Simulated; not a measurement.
AlGaN₂: moving Ga off its site

AlGaN₂, P-4m2, a = 3.141 Å, c = 4.424 Å (as given, not relaxed at this level: -5.0 GPa, forces to 0.20 eV/Å). The structure is a Materials Project entry; whether it is the stable form wasn't checked. The program: LDA, PAW, 420 eV, Γ-centred 8×8×6 mesh on 4 atoms, Gaussian smearing 0.05 eV; no spin polarisation.

```
Al Ga N
1.0
     3.14088    0.00000    0.00000
     0.00000    3.14088    0.00000
     0.00000    0.00000    4.42384
Al Ga N
1 1 2
Direct
  0.50000 0.50000 0.50000
  0.00000 0.00000 0.00000
  0.50000 0.00000 0.73826
  0.00000 0.50000 0.26174
```

Atom 2 (Ga) moves by x along the unit vector (0.707, 0.707, 0.000), with its periodic images; all else is held. y is the free energy of the cell over the start, F the force along the path summed over the moved atoms. Symmetry makes y even in x.

| x (Å) | y (meV) | F (eV/Å) |
| --- | --- | --- |
| -0.600 | 1859.4 | 4.96 |
| -0.300 | ? | ? |
| 0.000 | 0.0 | 0.00 |
| 0.075 | 35.2 | -0.94 |
| 0.150 | 139.7 | -1.84 |
| 0.225 | 309.6 | -2.68 |
| 0.375 | 819.7 | -4.04 |
| 0.450 | 1141.1 | -4.51 |
| 0.525 | 1491.8 | -4.82 |

Task: Fit y = c2 x² + c4 x⁴ to the energies of the other rows, give the force constant, and predict energy and force of the missing row.

Result: Least squares on the rows shown. y = 6247.4 x² − 3012.4 x⁴. The force constant is 2 c2 = 12.5 eV/Å², for the cell as given, at -5.0 GPa (for all images moving together, not for a lone atom). The force −dy/dx at the missing row is 3.42 eV/Å (computed 3.42). At x = -0.300 the fit asked for gives 537.9 meV. The run gave 539.1 meV, so the fit is 1.2 meV too low, within twice the rms miss on the fitted rows (0.8 meV).

The Ga site is a well along this path: the force is restoring at every displaced point and still growing at the largest displacement, but less than linearly, hence the negative quartic term. The geometry suggests why. Ga sits in a tetrahedron of N and moves towards the midpoint of one of its edges, so two Ga–N bonds shorten while the other two lengthen. As Ga nears the gap between the two approached N atoms, their repulsion turns increasingly sideways and opposes the motion less, while the stretched bonds probably lose some of their pull. The cubic terms of the individual bonds cancel by symmetry, leaving the softening to appear in fourth order.

The curvature is a diagonal element of the zone-centre force-constant matrix, not a phonon frequency, which would also need the coupling to Al and N motion. Nor does the fit give a barrier for Ga leaving its site: with a negative quartic term the polynomial must eventually turn over, whatever the crystal does.

Timing: 9 of the runs behind this (LDA single point; inputs of 4 atoms) needed 8.8 to 15 s of wall time each (median 11 s), on 1 to 2 threads of Intel Xeon at 2.5 GHz (Skylake/Cascade Lake). Launch command of the longest: `dft run input.yaml --threads 1 --pin off --max-ram 2560MiB --backend cpu --events-out ev --progress --plain --runs-dir out`. The hosts were shared, and the program was a development build.
